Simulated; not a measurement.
**Li10ZnP4S16, one structure, two calculations**

Cell: a computed structure from the Materials Project (it need not be an observed phase).

```
Li Zn P S
1.0
     6.52868    0.00000    0.00000
     0.07505    7.77030    0.00000
     0.01883    0.04360   12.36661
Li Zn P S
10 1 4 16
Direct
  0.31369 0.23563 0.99854
  0.68846 0.25293 0.74944
  0.67810 0.26004 0.24820
  0.68620 0.74382 0.74811
  0.67205 0.74914 0.25503
  0.31498 0.74944 0.00271
  0.15190 0.98660 0.75205
  0.14808 0.97859 0.26074
  0.86035 0.53545 0.50325
  0.85765 0.49926 0.00544
  0.30648 0.25336 0.50170
  0.81531 0.01132 0.49843
  0.81939 0.99718 0.00158
  0.18734 0.49127 0.74883
  0.17733 0.50133 0.25457
  0.11812 0.00698 0.55129
  0.11513 0.99471 0.05873
  0.81384 0.99511 0.83483
  0.80703 0.00795 0.33225
  0.66740 0.23838 0.55102
  0.67201 0.21791 0.05300
  0.32948 0.26960 0.80178
  0.31811 0.27078 0.30869
  0.20922 0.51621 0.58123
  0.19698 0.49212 0.08795
  0.88911 0.49591 0.80249
  0.87730 0.50100 0.30492
  0.33203 0.70555 0.80794
  0.32243 0.70326 0.31972
  0.66588 0.80426 0.55529
  0.67253 0.78113 0.05752
```

Atoms are numbered from 1 in the order listed; like atoms form one site, named after its first atom.

First run. The numbers come from a DFT calculation (PBE, plane waves and PAW, scalar-relativistic, 420 eV cutoff, Γ-centred 5×4×3 k-points, Fermi–Dirac smearing 0.02 eV).

```
site  atom  V_zz (10²¹ V/m²)     η
  Zn    11              2.63  0.38
 P12    12             -1.90  0.77
 P14    14             -0.32  0.53
 P15    15             -2.01  0.87
 S16    16             18.94  0.49
 S18    18              20.6  0.06
 S20    20             18.40  0.49
 S21    21              20.3  0.04
 S23    23             18.12  0.51
 S24    24             19.30  0.44
 S25    25              20.3  0.06
 S28    28              20.2  0.05
 S29    29              20.1  0.08
 S30    30              20.3  0.04
```

Second run. The same atoms and settings, except that the functional is r2SCAN and the cutoff is 500 eV.

(1) What does the second run give?

Results:

(1) 

```csv
site,atom,V_zz,η,change of V_zz
Zn,11,2.68,0.37,+0.05
P12,12,-2.00,0.77,-0.10
P14,14,-0.34,0.59,-0.02
P15,15,-2.10,0.88,-0.09
S16,16,19.09,0.46,+0.15
S18,18,20.7,0.07,+0.06
S20,20,18.56,0.47,+0.16
S21,21,20.4,0.04,+0.09
S23,23,18.27,0.48,+0.15
S24,24,19.45,0.41,+0.15
S25,25,20.4,0.06,+0.09
S28,28,20.3,0.05,+0.10
S29,29,20.2,0.08,+0.09
S30,30,20.4,0.05,+0.08
```

The largest change of V_zz is on S20, from 18.40 to 18.56. The whole tensor moves most on S24, by 0.37 along its most changed direction. In per cent, |V_zz| changes by +2 on Zn, +4 to +5 on P, 0 to +1 on S (all sites that start above 0.5). The table leaves out 17 of the 31 sites, with |V_zz| up to 20.64; their tensors move by 0.10 at most along any direction. The statements above cover all sites.

For the first run: With these PAW files V_zz is typically within 2 to 3 % of all-electron values, but misses above 10 % occur on Li.
For the second run: With these PAW files V_zz is typically within 2 to 3 % of all-electron values, but misses above 10 % occur on Li, Zn.

Run times: of two timed runs behind this (inputs of 31 atoms), the shorter needed 2.9 min of wall time and the longer 5.5 min, on one thread of Intel Xeon 6975P-C (Granite Rapids). Launch command: `dft run input.yaml --threads 1 --pin off --max-ram 2560MiB --backend cpu --events-out ev --progress --plain --runs-dir out`. The hosts were shared, and the program was a development build.
